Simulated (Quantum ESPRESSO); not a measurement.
Input of a Quantum ESPRESSO 7.5 run:

Contents of pw.in:

```
&CONTROL
  calculation = 'scf'
  prefix = 'pwscf'
  outdir = './tmp'
  pseudo_dir = './pseudo'
  tprnfor = .true.
  tstress = .true.
  disk_io = 'low'
/
&SYSTEM
  ibrav = 0
  nat = 2
  ntyp = 2
  ecutwfc = 84
  nbnd = 15
  occupations = 'smearing'
  smearing = 'fd'
  degauss = 0.00367493
/
&ELECTRONS
  conv_thr = 4d-10
  electron_maxstep = 120
  mixing_beta = 0.5
/
ATOMIC_SPECIES
As    74.9216 As.upf
Al    26.9815 Al.upf
CELL_PARAMETERS angstrom
   0.0000000000    2.8304000000    2.8304000000
   2.8304000000    0.0000000000    2.8304000000
   2.8304000000    2.8304000000    0.0000000000
ATOMIC_POSITIONS crystal
As     0.7500000000    0.7500000000    0.7500000000
Al     0.0000000000    0.0000000000    0.0000000000
K_POINTS automatic
10 10 10 0 0 0
```

Contents of scf2.in:

```
&CONTROL
  calculation = 'scf'
  prefix = 'pwscf'
  outdir = './tmp'
  pseudo_dir = './pseudo'
  tprnfor = .true.
  tstress = .true.
  disk_io = 'low'
/
&SYSTEM
  ibrav = 0
  nat = 2
  ntyp = 2
  ecutwfc = 84
  nbnd = 15
  occupations = 'fixed'
/
&ELECTRONS
  conv_thr = 1d-13
  electron_maxstep = 120
  mixing_beta = 0.5
  startingpot = 'file'
  startingwfc = 'file'
/
ATOMIC_SPECIES
As    74.9216 As.upf
Al    26.9815 Al.upf
CELL_PARAMETERS angstrom
   0.0000000000    2.8304000000    2.8304000000
   2.8304000000    0.0000000000    2.8304000000
   2.8304000000    2.8304000000    0.0000000000
ATOMIC_POSITIONS crystal
As     0.7500000000    0.7500000000    0.7500000000
Al     0.0000000000    0.0000000000    0.0000000000
K_POINTS automatic
10 10 10 0 0 0
```

Contents of ph.in:

```
dielectric of AlAs
&INPUTPH
  prefix = 'pwscf'
  outdir = './tmp'
  tr2_ph = 1d-18
  fildyn = 'dyn'
  niter_ph = 90
  alpha_mix(1) = 0.7
  epsil = .true.
  trans = .false.
  zeu = .true.
/
0.0000000000 0.0000000000 0.0000000000
```

Potentials or basis: PseudoDojo 0.4.1 SR PBEsol standard.

Run with:

```bash
$ OMP_NUM_THREADS=1 pw.x -in pw.in > pw.out
$ OMP_NUM_THREADS=1 pw.x -in scf2.in > scf2.out
$ OMP_NUM_THREADS=1 ph.x -in ph.in > ph.out
```

(1) Predict the electronic dielectric tensor (diagonal).

(2) Predict the Born charges (mean of the diagonal).

(3) Estimate the band gap on the k mesh.

## Answers

(1) 9.62.

(2) As -2.14; Al +2.12 e.

(3) 1.33 eV, indirect (least direct gap 1.95 eV).

Caveat: on a mesh that holds Γ this program's dielectric tensor can be off by some percent beyond the error of the mesh.

**What was measured.**

From a printed reference work, textbook, for a bulk crystal of AlAs: high-frequency dielectric constant 8.16.

Against the measured high-frequency dielectric constant of AlAs, 8.16 (a printed reference work, textbook), the calculated 9.62 is off by +17.8 %.

Cost: the Quantum ESPRESSO run behind this (2 atoms in its input) needed 18 min (wall time) on one thread of Intel Xeon at 2.5 GHz (Skylake/Cascade Lake). The host was shared with other jobs, which can slow a run.
